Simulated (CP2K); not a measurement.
CSO:

```xyz
3
Lattice="4.3083 0.0000 0.0000 -0.7286 4.2463 0.0000 -0.7286 -0.8642 4.1574" Properties=species:S:1:pos:R:3 pbc="T T T"
S     1.5425    1.8297    2.2492
O     2.8269    3.3533    4.1220
C     2.2744    2.6979    3.3164
```

The cell comes from a database or a generator and needn't be the stable form of this composition.

Base run:

| Property | Result |
| --- | --- |
| Program | CP2K 2026.2 |
| Functional | r2SCAN |
| Potentials or basis | POTENTIAL_UZH S GTH-SCAN-q6, O GTH-SCAN-q6, C GTH-SCAN-q4; TZVP-MOLOPT-SCAN-GTH basis |
| Density cutoff | 11565 eV |
| k mesh | 7 × 7 × 7 |
| Occupations | fermi-dirac, width 0.05 eV |
| Spin | no spin polarisation |

Its results: band gap on the k mesh 5.42 eV, indirect (least direct gap 5.54 eV); pressure -1.2 GPa.

The run is repeated on the same cell with these changes: functional from r2SCAN to TASK; occupations from fermi-dirac, width 0.05 eV to fermi-dirac, width 0.1 eV. What comes out?

Band gap on the k mesh 6.10 eV, indirect (least direct gap 6.16 eV); pressure 1.3 GPa.

Caveats: the basis of atomic orbitals isn't converged, which shifts pressures, moduli and gaps; the potentials were made for another functional, which shifts forces and pressure (some runs).

Wall times with 3 atoms in the input: r2SCAN band structure, 22 s; TASK band structure, 27 s. They ran on one thread of Arm Neoverse V2. Launch command: `OMP_NUM_THREADS=1 cp2k.psmp -i cso_bands.inp -o cso_bands.out`. This isn't a like-for-like benchmark. The hosts were shared with other jobs.
